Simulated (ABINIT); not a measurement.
**SiTe2: single point with LDA**

The system is SiTe2.

```
Te Si
1.0
     3.72596    0.00000    0.00000
    -1.86298    3.22677    0.00000
     0.00000    0.00000    6.43634
Te Si
2 1
Direct
  0.66667 0.33333 0.25294
  0.33333 0.66667 0.74706
  0.00000 0.00000 0.00000
```

The cell comes from a database or a generator and needn't be the stable form of this composition.

The cell isn't the ideal one: cell relaxed.

```json
{
 "Program": "ABINIT 10.8.3 (patched build)",
 "Task": "single point",
 "Functional": "LDA",
 "Potentials or basis": "PseudoDojo NC SR LDA v0.4.1 standard",
 "Cutoff": "1088 eV",
 "k mesh": "6 × 6 × 3",
 "Occupations": "fermi-dirac, width 0.05 eV",
 "Spin": "no spin polarisation"
}
```

```
Pressure                                              : 0.0 GPa
Band gap on the k mesh                                : none (metal or under the smearing width)
Valence electrons inside the program's atomic spheres : Te 11.97; Si 1.65
```

Levels at points of the mesh, in eV from the Fermi level:
| k point | band 14 | band 15 | band 16 | band 17 | band 18 | band 19 | band 20 | band 21 | band 22 |
| --- | --- | --- | --- | --- | --- | --- | --- | --- | --- |
| (0.00, 0.00, 0.00) | -0.57 | -0.57 | -0.54 | -0.15 | -0.15 | 0.98 | 3.32 | 3.41 | 3.41 |
| (0.50, 0.00, 0.00) | -5.48 | -3.95 | -2.97 | -2.61 | -0.44 | 0.08 | 2.74 | 3.63 | 3.75 |

Wall time 25 s on 4 MPI ranks on Arm Neoverse V2, on a shared host, peak memory 0.36 GiB a rank.

Spin-orbit coupling is left out, which matters for the levels of Te.
